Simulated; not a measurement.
Debugging a calculation of AlNi3

Someone meant to compute AlNi3 with PBEsol, plane waves and PAW and wrote this input.

```yaml
crystal:
  lattice:
    - [0.0, 2.8018887551, 2.8018887551]
    - [2.8018887551, 0.0, 2.8018887551]
    - [2.8018887551, 2.8018887551, 0.0]
  atoms:
    - { symbol: Al, position: [0.5, 0.5, 0.5] }
    - { symbol: Ni, position: [0.25, 0.25, 0.25] }
    - { symbol: Ni, position: [0.0, 0.0, 0.0] }
    - { symbol: Ni, position: [0.75, 0.75, 0.75] }
basis:
  ecutwfc: 130
kpoints:
  mp_grid: { grid: [14, 14, 14] }
hamiltonian:
  xc: pbesol
scf:
  occupations: { method: gaussian, width: 0.1 }
  max_iter: 97
output:
  forces: true
  stress: true
  eigenvalues: true
```

Command:

```bash
dft run input.yaml --threads 1 --pin off --max-ram 2560MiB --backend cpu --events-out ev --progress --plain --runs-dir out
```

From the log (HF is the Harris–Foulkes energy, dr2 the density residual in eV):

```text
Pseudopotential: Ni, paw, valence charge 18, recommended cutoff 420 eV (normal)
Crystal: 4 atoms, lattice volume = 43.993 Å³
Basis set: ecut = 130 eV, 169 PW (Γ), exchange–correlation on 30×30×30 points (8 copies of the dense FFT grid, shifted against one another)
Bands: 35, of which v1, the nominal top of the filled ones, is band 29 counted from 1 (28 counted from 0)
Symmetry: 48 space group operations
Space group: Fm-3m (ITA 225), of the structure as read, at distance tolerance 3.5e-5 Å
k-points: 104 of 2744
PAW frozen core: Al, regenerated for the run's functional, and the local potential with it (the file was generated under x = pbe(κ = 0.804, μ = 0.2195), c = pbe(β = 0.0667))
PAW frozen core: Ni, regenerated for the run's functional, and the local potential with it (the file was generated under x = pbe(κ = 0.804, μ = 0.2195), c = pbe(β = 0.0667))
Initial density: superposition of atomic densities, corrected by the library's trained network
SCF iter   1: HF=-17604.918076 eV  Δρ=1.63e0  dr2=6.34e2
SCF iter   2: HF=-17530.686239 eV  Δρ=1.16e0  dr2=2.92e2
SCF iter   3: HF=-17378.573104 eV  Δρ=4.10e-1  dr2=4.71e1
SCF iter   4: HF=-17364.535862 eV  Δρ=6.79e-2  dr2=8.96e-1
   ...
SCF iter  14: HF=-17364.196082 eV  Δρ=3.16e-5  dr2=2.14e-7
SCF iter  15: HF=-17364.196082 eV  Δρ=2.30e-5  dr2=1.26e-7
SCF iter  16: F=-17364.196082 eV  HF=-17364.196082 eV  Δρ=9.23e-6  dr2=2.07e-8
SCF 1 converged in 16 iterations: F = -17364.196082 eV  dr2 = 2.07e-8
SCF converged after 16 iterations
Free energy (F): -17364.196082 eV
E sigma→0 (E₀):  -17364.189808 eV
Entropy (-TS):   -0.012548 eV (-3.137 meV/atom)
Fermi energy:    17.130485 eV
--- Forces (eV/Å), atoms counted from 1 ---
  atom   1  Al    -0.00000000    -0.00000000    -0.00000000
  atom   2  Ni    -0.00000000    -0.00000000     0.00000000
  atom   3  Ni    -0.00000000     0.00000000     0.00000000
  atom   4  Ni     0.00000000    -0.00000000     0.00000000
--- Stress (GPa, compression-positive) ---
     -329.413692      -0.000000      -0.000000
       -0.000000    -329.413692      -0.000000
       -0.000000       0.000000    -329.413692
  P = ⅓ Tr σ = -329.4137 GPa (-3294.137 kbar)
```

Question: The run converged, but its numbers aren't those of the intended crystal and state. Why?

Answer: The fault is a cutoff far under the potentials' need. The plane waves can't represent the pseudo-wavefunctions. The cure is the recommended cutoff.

Fix (which also takes the iteration limit of the reference run):

```diff
 basis:
-  ecutwfc: 130
+  ecutwfc: 420
 scf:
-  max_iter: 97
```

Result of the mended run: a pressure of -0.74 GPa, no gap. The faulty run's energy lay 144 eV per atom higher.

The mended run took 8.9 s on 1 thread of Intel(R) Xeon(R) Processor @ 2.70GHz (shared host), peak memory 0.43 GiB.